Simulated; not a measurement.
## PtGe₂: strain energy, fitted

PtGe₂, Pnnm, a = 5.825 Å, b = 6.273 Å, c = 2.998 Å. The structure is a COD entry; whether it is the stable form wasn't checked. The program: PBE, PAW, 420 eV, Γ-centred 6×6×12 mesh on 6 atoms, Gaussian smearing 0.10 eV; no spin polarisation. Series: equal strain along all axes, cell held, atoms relaxed; x is the strain in per cent. y is the free energy over the unstrained cell, V0 = 18.258 Å³/atom.

```tsv
x (%)	y (meV/atom)
-6.0	?
-4.0	116.40
-2.0	26.65
0.0	0.00
2.0	22.29
4.0	81.81
6.0	168.16
```

Question: Fit y = c2 x² + c3 x³ to the other rows, turn c2 into a modulus, and predict the missing energy.

Answer: Least squares on the rows shown. y = 6.2169 x² − 0.25954 x³. In eV per unit strain² c2 is 62.17; the stiffness is B for this strain (E = 9/2 B V0 ε², shape held): 2 × 62.17 × 160.2 / (9 × 18.258) = 121 GPa. At x = -6.0 the fit asked for gives 279.87 meV/atom. The run gave 285.74 meV/atom, so the fit is 5.87 meV/atom too low, 2.1 % of the span of the series, against an rms of 0.59 meV/atom on the fitted rows. The row lies outside the fitted range. With a term in x⁴ added, a fit to the same known rows predicts 285.01 meV/atom, so most of the miss is curvature that the known rows already hold.

Spin–orbit coupling is left out, which can shift energies with elements as heavy as these.

Wall time of the runs with 6 atoms in the input, where recorded: PBE single point, 8.3 s; PBE relaxation (6 runs), 26 to 40 s each. They ran on one thread of AMD EPYC 9R45 (Zen 5). The times give a sense of scale, and aren't a controlled comparison. The hosts were shared, and the program was a development build.
